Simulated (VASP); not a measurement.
Wanted: the native input for a VASP 6.6.1 run.

| Item | Value |
| --- | --- |
| Task | work function |
| Functional | revPBE |
| Potentials or basis | VASP PAW PBE potentials, release 64 (Pt, Ag) |
| Cutoff | 520 eV |
| k mesh | 8 × 8 × 1 |
| Occupations | fermi-dirac, width 0.05 eV |
| Spin | no spin polarisation |
| Dipole correction | yes |
| Further INCAR settings | ALGO = Fast; EDIFF = 1e-06 |

The structure of Ag3Pt4 lies in POSCAR:

```
Ag3Pt4
1.0
    2.7953457527      0.0000000000      0.0000000000
   -1.3976728764      2.4208404343      0.0000000000
    0.0000000000      0.0000000000     29.2394945589
Pt Ag
4 3
Direct
    0.3333333333      0.6666666667      0.2565023819
    0.0000000000      0.0000000000      0.4188341273
    0.6666666667      0.3333333333      0.5811658727
    0.3333333333      0.6666666667      0.7434976181
    0.6666666667      0.3333333333      0.3376682546
    0.3333333333      0.6666666667      0.5000000000
    0.0000000000      0.0000000000      0.6623317454
```

One way to write it, as run:

INCAR

```
PREC = Accurate
ENCUT = 520
EDIFF = 1E-6
ISMEAR = -1
SIGMA = 0.05
LREAL = False
LASPH = True
NELM = 60
ALGO = Fast
ISIF = 2
LWAVE = False
LCHARG = True
LDIPOL = True
IDIPOL = 3
DIPOL = 0.5 0.5 0.500
GGA = RE
LELF = True
LVHAR = True
LVACPOTAV = True
```

KPOINTS

```
Automatic mesh
0
Gamma
  8 8 1
```

Potentials or basis: VASP PAW PBE potentials, release 64 (Pt, Ag).

Launch:

```sh
$ cat potpaw_PBE.64/Pt/POTCAR potpaw_PBE.64/Ag/POTCAR > POTCAR
$ mpirun -np 1 vasp_std > vasp.out
```

It gave:

| Quantity | Value |
| --- | --- |
| Largest force | 0.205 eV/Å |
| Band gap on the k mesh | none (metal or under the smearing width) |
| Work function of the upper face | 5.59 eV |
| Work function of the lower face | 5.59 eV |

Caveat: the PAW data sets were made with another functional, which shifts forces and pressure a little.

Wall time 93 s on 1 thread of Intel(R) Xeon(R) 6975P-C (Granite Rapids), on a shared host, peak memory 0.39 GiB.
